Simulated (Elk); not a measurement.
**Which element?**

Cell vectors (Å):

```
 4.3448  0.0000  0.0000
-2.1724  3.7627  0.0000
 0.0000  0.0000  5.2161
```

```json
{"atom": "Ba", "a": "0.0000", "b": "0.0000", "c": "0.0000"}
{"atom": "Al", "a": "0.6667", "b": "0.3333", "c": "0.5395"}
{"atom": "X", "a": "0.3333", "b": "0.6667", "c": "0.4551"}
{"atom": "H", "a": "0.6667", "b": "0.3333", "c": "0.8703"}
```

Computed with LDA, all-electron APW+lo in Elk 11.2.3 with local patches, scalar-relativistic. k mesh 6×6×6, Fermi-Dirac smearing of 0.027 eV, RKmax 7.5, momentum cutoff 8 bohr⁻¹.

Directional Compton profiles J(p) of the electrons in bands (cores left out) of a crystal in the impulse approximation, Kohn-Sham momentum density, no correlation correction, a cell; Cartesian axes as in the cell vectors.

```json
{
 "Directions": "x, y, z"
}
```

```csv
momentum (bohr⁻¹),profile first (bohr)
0,15.13
0.25,14.4
0.5,12.07
0.75,8.72
1,5.65
1.25,4.497
1.5,3.907
1.75,3.524
2,3.214
2.25,2.913
2.5,2.601
2.75,2.297
3,1.998
3.25,1.708
3.5,1.448
3.75,1.216
4,1.01
```

All X atoms are one element. Which one was computed?

Ge; the crystal is BaAlGeH (P3m1).

Keep in mind: this read-out of Elk was held against a second program or published values on a few crystals only; momentum cutoff trims the tails of tight shells.

The Elk run behind this (4 atoms in its input, one SCF iteration) took 7.5 min of wall time on 2 threads of Arm Neoverse N1. Command: `OMP_NUM_THREADS=2 elk`. The host was shared with other jobs, which can slow a run.
